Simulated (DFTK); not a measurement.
The system is TlBr.

```
Tl Br
1.0
     0.00000    3.34204    3.34204
     3.34204    0.00000    3.34204
     3.34204    3.34204    0.00000
Tl Br
1 1
Cartesian
  0.0000 0.0000 0.0000
  3.3420 3.3420 3.3420
```

The cell comes from a database or a generator and needn't be the stable form of this composition.

```yaml
Program: DFTK 0.8.2
Task: single point
Functional: PBE
Potentials_or_basis: dojo.nc.sr.pbe.v0_4_1.standard.upf (PBE)
Cutoff: 1007 eV
k_mesh: 7 × 7 × 7
Occupations: fermi-dirac, width 0.05 eV
Spin: no spin polarisation
```

On this cell: pressure 0.7 GPa; largest force zero by symmetry; band gap on the k mesh 2.44 eV, direct.

The same run follows on a disturbed copy (atoms moved at random, drawn with an rms of 0.05 Å):

```xyz
2
Lattice="0.0000 3.3420 3.3420 3.3420 0.0000 3.3420 3.3420 3.3420 0.0000" Properties=species:S:1:pos:R:3 pbc="T T T"
Tl   -0.0163   -0.0114    0.0119
Br    3.3491    3.2851    3.3225
```

Problem. What does the disturbed cell give?

Solution. The energy moves by +0.6 meV/atom; pressure 0.7 GPa; largest force 0.038 eV/Å; band gap on the k mesh 2.44 eV, direct.

Forces on the atoms (eV/Å):
```
Tl   0.015 -0.029 -0.020
Br  -0.015  0.029  0.020
```

Caveats: spin-orbit coupling is left out, which as a rule narrows the gap of such compounds by several tenths of an eV; an odd mesh through Γ misses points on the zone boundary, where band edges often lie.

Cost: of two timed runs behind this (PBE single point; inputs of 2 atoms), the shorter took 2 min of wall time and the longer 22 min, on one thread of Intel Xeon 6975P-C (Granite Rapids). Launch command: `julia --threads=1 run.jl`. The hosts were shared, so the times are rough.
